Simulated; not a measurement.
# SrGaSnH: a single-point run

Aim: a sound single-point run of SrGaSnH. The structure is shown as the input types it.

Method: DFT, PBE, PAW with the program's default frozen-core files, scalar-relativistic (as first typed).

### Step 1. Starting point

Symmetry: P3m1, No. 156, trigonal system. The conventional cell has a = 4.483 Å, b = 4.483 Å, c = 5.191 Å, α = 90.00°, β = 90.00°, γ = 120.00°. Sr (site symmetry 3m) has 3 H at 2.61 Å as nearest neighbours. Ga (site symmetry 3m) has 1 H at 1.74 Å as nearest neighbours. Around Sn (site symmetry 3m) lie 3 Ga at 2.70 Å. H (site symmetry 3m) is surrounded by 1 Ga at 1.74 Å.

As a file:

```cif
data_structure
_symmetry_space_group_name_H-M 'P3m1'
_symmetry_Int_Tables_number 156
_cell_length_a 4.4829
_cell_length_b 4.4829
_cell_length_c 5.1912
_cell_angle_alpha 90.000
_cell_angle_beta 90.000
_cell_angle_gamma 120.000
_cell_volume 90.35
loop_
_atom_site_label
_atom_site_type_symbol
_atom_site_symmetry_multiplicity
_atom_site_Wyckoff_symbol
_atom_site_fract_x
_atom_site_fract_y
_atom_site_fract_z
_atom_site_occupancy
Sr1 Sr 1 a 0.00000 0.00000 0.00000 1
Ga1 Ga 1 c 0.66667 0.33333 0.60060 1
Sn1 Sn 1 b 0.33333 0.66667 0.45210 1
H1 H 1 c 0.66667 0.33333 0.93660 1
```

### Step 2. The run

Input file input.yaml:

```yaml
crystal:
  lattice:
    - [4.4829020427, 0.0, 0.0]
    - [-2.2414510213, 3.8823070516, 0.0]
    - [0.0, 0.0, 5.1912]
  atoms:
    - { symbol: Sr, position: [0.0, 0.0, 0.0] }
    - { symbol: Ga, position: [0.6666666667, 0.3333333333, 0.6006] }
    - { symbol: Sn, position: [0.3333333333, 0.6666666667, 0.4521] }
    - { symbol: H, position: [0.6666666667, 0.3333333333, 0.9366] }
kpoints:
  mp_grid: { grid: [1, 1, 1] }
  band_path:
    path:
      - [0.0, 0.0, 0.0]
      - [0.5, 0.0, 0.0]
      - [0.3333333333, 0.3333333333, 0.0]
      - [0.0, 0.0, 0.0]
      - [0.0, 0.0, 0.5]
      - [0.5, 0.0, 0.5]
      - [0.3333333333, 0.3333333333, 0.5]
      - [0.0, 0.0, 0.5]
      - [0.5, 0.0, 0.5]
    npoints: 14
scf:
  occupations: { method: fermi_dirac, width: 0.03 }
  max_iter: 80
hamiltonian:
  xc: pbe
  pseudopotentials: { kind: paw }
output:
  forces: true
  stress: true
  eigenvalues: true
  efg: { contact_densities: true }
  populations: true
```

Launch:

```sh
dft run input.yaml --threads 1 --pin off --max-ram 4096MiB --backend cpu --events-out ev --progress --plain --runs-dir out
```

What happens when this is run?

This run ends as converged, with warnings (gradients without spin orbit). It gives a largest force of 3.2 eV/Å, which is large; a structure far from rest gives such values too, whatever the setting.

Look at the input: kpoints.mp_grid.grid is [1, 1, 1]. The zone is sampled at a single point, which suits only large cells or molecules.

The test: set kpoints.mp_grid.grid to [7, 7, 5].

Of two timed runs behind this (inputs of 4 atoms), the shorter took 14 s of wall time and the longer 66 s, on one thread of Arm Neoverse V1. The hosts were shared, so the times are rough. The program was a development build.
